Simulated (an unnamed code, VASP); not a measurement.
## Cross-check of ZnO (P6_3mc) between VASP and the unnamed code

One calculation is typed for both programs; each brings its own data sets. How far apart do they land? The cell is taken from a series of runs on this material, whose earlier steps may have relaxed, scaled, displaced or heated it; both programs get it as it stands.

Program: the unnamed code. Level of theory: plane waves, with VASP 6.6.1 beside it; PBE. Results are calculated unless marked as measured.

### Step 1. The structure

The structure is hexagonal, space group P6_3mc (No. 186). The conventional cell has a = 3.280 Å, b = 3.280 Å, c = 5.293 Å, α = 90.00°, β = 90.00°, γ = 120.00°. Zn has 4 O at 2.00 to 2.01 Å nearest. O has 4 Zn at 2.00 to 2.01 Å nearest. Farther neighbours and most contacts between anions are not listed.

### Step 2. The unnamed code: single point, PBE

The unnamed code runs on its default PAW (the set named soft_2) files.

A single point takes one fixed geometry, so differences don't come from the geometry; what else differs is listed under the comparison.

The input, input.yaml:

```yaml
crystal:
  lattice:
    - [3.279519973333, 0.0, 0.0]
    - [-1.639759986667, 2.84014761, 0.0]
    - [0.0, 0.0, 5.293251045]
  atoms:
    - { symbol: Zn, position: [0.3333333333333, 0.6666666666667, 0.499967103] }
    - { symbol: Zn, position: [0.6666666666667, 0.3333333333333, -3.2897e-05] }
    - { symbol: O, position: [0.6666666666667, 0.3333333333333, 0.379042897] }
    - { symbol: O, position: [0.3333333333333, 0.6666666666667, 0.879042897] }
basis:
  ecutwfc: 420.0
  ecutrho_ratio: 4
  xc_grid: 2
  fft_grid_basis: typed
  precision: f64
kpoints:
  mp_grid: { grid: [6, 6, 4], shift: [0.5, 0.5, 0.5] }
  band_path: { path: [VBM, CBM], npoints: 1 }
hamiltonian:
  pseudopotentials: { kind: paw }
scf:
  max_iter: 120
  self_checks: high
  occupations: { method: fixed }
output:
  forces: true
checkpoint:
  write: "../host.point.run"
  compress: false
  write_wavefunctions: true
  write_every: 100000
```

On the command line:

```console
> dft run input.yaml --threads 4 --pin off --max-ram 14131MiB --backend cpu --events-out ev --progress --plain --runs-dir out
```

Numbers of over 12 decimals in the logs are rounded to 6 here.

What it wrote:

```text
Warning: crystal.symmetry: narrowed to the stabiliser of the k-point mesh — unitary ops 12 → 4; excluded 8 operations that carry a point of the 6×6×4 mesh (shift [0.5, 0.5, 0.5]) off the mesh (the run samples exactly the mesh kpoints.mp_grid names, as under crystal.symmetry.detect: false, and its converged state has the mesh's symmetry, not the crystal's; ε∞, the Born charges and the force constants of a linear response (`dielectric:` by the response, `phonons.method: dfpt`) are averaged over those of the crystal's operations that the state keeps within a tolerance, where `mesh_tensors`, `unaveraged_element` or `gamma_mean_max_change_ev_ang2` stands beside them; [rest of the remark cut]
Engine: dft, aarch64-unknown-linux-gnu
Pseudopotentials: kind: paw
Pseudopotential: Zn, paw, valence charge 12, recommended cutoff 420 eV (normal), Zn.paw
Pseudopotential: O, paw, valence charge 6, recommended cutoff 420 eV (normal), O.paw
Functional definition: PBE
  parameter kappa = 0.804
  parameter beta = 0.066725
  exchange = pbe_x(kappa = kappa, mu = beta*pi^2/3)
  correlation = pbe_c(beta = beta)
Crystal: 4 atoms, lattice volume = 49.303 Å³
Basis set: ecut = 420 eV, 989 PW (Γ), exchange–correlation on 48×48×72 points (8 copies of the dense FFT grid, shifted against one another)
Bands: 22, of which v1, the nominal top of the filled ones, is band 18 counted from 1 (17 counted from 0)
Symmetry: 4 space group operations
k-points: 24 of 144 (time reversal used)
Non-local potential: Zn, projectors of the file, l = 0: 2, l = 1: 2, l = 2: 3, l = 3: 1
Non-local potential: O, projectors of the file, l = 0: 2, l = 1: 2, l = 2: 1
PAW form: soft (Blöchl's): semilocal exchange-correlation on the pseudo side does not see the compensation charge
PAW one-centre angular grid: Zn, 590 points (default); XC on 64 Gauss nodes
PAW one-centre angular grid: O, 110 points (default); XC on 64 Gauss nodes
Initial density: superposition of atomic densities (neutral atoms: chi_scale 0, normalization atom), corrected by the library's trained network
Initial wavefunctions: pseudopotential atomic-orbital guess
Functional: x = pbe(κ = 0.804, μ = 0.219515), c = pbe(β = 0.066725)
SCF iter   1: F=—  HF=-7773.692408 eV  |F-HF|=—  |Δ(HF+E_count)|=         —  Δρ=6.33e-4  dr2=7.34e-5  ethr=1.77e-3  ⟨swp⟩=5.1  Hψ=2057  notcnv=0  defer=48
preconditioner: auto → Resta (q_TF=auto, 2.589 Å⁻¹)  ε∞=7.5  [insulator: Δε(μ)=1.650 eV  Ē_g=12.459 eV  n_scr=22 (ndim 8)  ℏωp=31.7 eV  f_vac=0.043  ε∞_Penn≈7.5]
SCF iter   2: F=—  HF=-7773.693780 eV  |F-HF|=—  |Δ(HF+E_count)|=   1.37e-3  Δρ=4.19e-4  dr2=2.89e-5  ethr=2.04e-7  ⟨swp⟩=3.0  Hψ=1484  notcnv=0  defer=48
SCF iter   3: F=—  HF=-7773.693850 eV  |F-HF|=—  |Δ(HF+E_count)|=   7.05e-5  Δρ=2.39e-4  dr2=1.20e-5  ethr=8.03e-8  ⟨swp⟩=2.0  Hψ=912  notcnv=0  defer=48
SCF iter   4: F=—  HF=-7773.693888 eV  |F-HF|=—  |Δ(HF+E_count)|=   3.77e-5  Δρ=9.67e-5  dr2=2.25e-6  ethr=3.34e-8  ⟨swp⟩=2.0  Hψ=853  notcnv=0  defer=48
SCF iter   5: F=—  HF=-7773.693897 eV  |F-HF|=—  |Δ(HF+E_count)|=   9.19e-6  Δρ=2.54e-5  dr2=1.60e-7  ethr=6.24e-9  ⟨swp⟩=2.0  Hψ=938  notcnv=0  defer=48
SCF iter   6: F=-7773.693898 eV  HF=-7773.693898 eV  |F-HF|=4.37e-8  |Δ(HF+E_count)|=   6.59e-7  Δρ=1.10e-5  dr2=4.60e-8  ethr=2.78e-10  ⟨swp⟩=7.2  Hψ=2529  notcnv=0
SCF 1 converged in 6 iterations: F = -7773.693898 eV  dr2 = 4.60e-8
  greatest PAW one-centre occupation: 0.987 electrons in one spin orbital (limit 2), on the Zn atom at site 0 (counted from 0), in its partial waves of l = 2
NSCF: frozen V_eff on 52 k-points
NSCF: frozen V_eff on 52 k-points
[...]
SCF converged after 6 iterations
Free energy (F): -7773.693898 eV
Harris-Foulkes:  -7773.693898 eV  (|F-HF|=4.37e-8)
Internal energy: -7773.693898 eV  (E = F + TS)
E sigma→0 (E₀):  -7773.693898 eV
Fermi energy:    6.631262 eV
--- Per-component energies (eV) ---
  E_band       = 50.880969
  E_kinetic    = 610.032323
  E_local      = -4056.015487  (includes V_loc(G=0)·N_el)
  E_nonlocal   = 1335.244973
  E_hartree    = 1665.259256
  E_xc         = -419.302561
  E_vxc        = -288.965066  (∫ρ·V_xc dr)
  E_paw        = -3980.672113  (= ΣΔE_a)
  E_vpaw       = -879.944335  (= ΣTr[D̂ρ^β])
  E_aug_tail   = 0.004160  (compensation charges beyond the density's cutoff)
  E_ewald      = -2928.244450
  E_smearing   = -0.000000  (= −TS)
  E_closure    = -0.000000  (closes the sum)
  Σ components = -7773.693898   (vs F -7773.693898, Δ=0.00e0)
--- Forces (eV/Å), atoms counted from 1 ---
  atom   1  Zn     0.00020699    -0.00011950    -0.00049549
  atom   2  Zn    -0.00020699     0.00011950    -0.00049549
  atom   3  O      0.00020643    -0.00011918     0.00044712
  atom   4  O     -0.00020643     0.00011918     0.00044712
  max |Σ_I F_I| component: 9.67e-5 eV/Å
--- Band table (eV; the first three rows and the last of 24) ---
  k-point 0: bands = [... 14 lower, 5.5048, 5.8168, 6.4582, 6.5191, 8.8515, 12.4283, 14.9235, 17.8545]
  k-point 1: bands = [... 14 lower, 5.6462, 5.9507, 6.1218, 6.2876, 9.9531, 11.3595, 15.8260, 17.3925]
  k-point 2: bands = [... 14 lower, 4.5956, 5.0423, 6.0547, 6.0982, 10.6104, 13.7003, 14.9652, 15.8046]
  k-point 23: bands = [... 14 lower, 4.9563, 5.1076, 5.5982, 5.6485, 11.9074, 12.7299, 14.9566, 15.1437]
```

Run time: 2.1 s. Hardware: 4 threads of Arm Neoverse V2, shared host; peak memory 0.32 GiB.

In the SCF lines HF is the Harris–Foulkes energy and dr2 the Hartree energy of the density residual, in eV; the loop may stop once dr2 is under the threshold and the program's other checks hold. Hψ counts applications of the Hamiltonian.

(Continued in part 2 of 2.)

[Lines on the potential files, build, host, timing and source positions are cut from VASP's logs without a mark.]

[Logs are printed without paths, hosts, clocks, repeated set-up lines and the standing remarks that a program may print on its own settings, such as how far it seeks lower states.]

[Hosts, paths, dates, database ids (printed as entryN), source tags and the programs' standing remarks are cut or masked in the printed files.]

[VASP runs that did not converge can be left out without a line of their own.]
